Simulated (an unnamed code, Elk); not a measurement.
## Changing the Hamiltonian for TlBr

```
CELL_PARAMETERS angstrom
3.97000 0.00000 0.00000
0.00000 3.97000 0.00000
0.00000 0.00000 3.97000
ATOMIC_POSITIONS crystal
Tl 0.00000 0.00000 0.00000
Br 0.50000 0.50000 0.50000
```

Atoms are numbered in the order listed.

Conventional cell: a = 3.970 Å, b = 3.970 Å, c = 3.970 Å, α = 90.00°, β = 90.00°, γ = 90.00°. Around Tl (atom 1) lie 8 Br at 3.44 Å. Br (atom 2) is surrounded by 8 Tl at 3.44 Å.

The cell is COD entry 9008793, as deposited and not checked against the literature; nothing was relaxed. It is an old determination, and later ones may differ.

Theory: Elk 11.2.3 with local patches, DFT, PBE, all-electron APW+lo, Dirac cores, scalar-relativistic bands.

Numerical set-up: a Γ-centred 6×6×6 k mesh, Fermi–Dirac smearing of 0.0136 eV, R·Kmax = 8 on the mean sphere radius, lmax = 10, no spin polarisation; the unnamed code's LAPW agrees with Elk's plain run of this crystal within 0.15 eV in the gap (where the two part, Elk's levels and gaps are left out).

Sphere radii are held at Tl 2.80, Br 2.40 bohr in all runs.

| run | gap on the k mesh (eV) | sphere charge Tl1 (e) | sphere charge Br2 (e) |
| --- | --- | --- | --- |
| base (PBE) | 1.84 | 79.398 | 33.470 |
| functional AM05 | 1.82 | 79.402 | 33.465 |
| functional LDA | ? | 79.399 | 33.441 |
| TB-mBJ exchange potential | ? | 79.394 | 33.595 |

Task: Give the missing entry: row "functional LDA", column "gap on the k mesh (eV)".

Result: 1.66.

Task: Fill in "gap on the k mesh (eV)" for the row "TB-mBJ exchange potential".

Result: 2.74.

TB-mBJ is a potential without an energy functional, made for band gaps.

Wall-clock times with 2 atoms in the input: unnamed code, 15 s, on one thread of Arm Neoverse V2 (where recorded). Some hosts were shared, so the times are rough. The unnamed code was a development build.
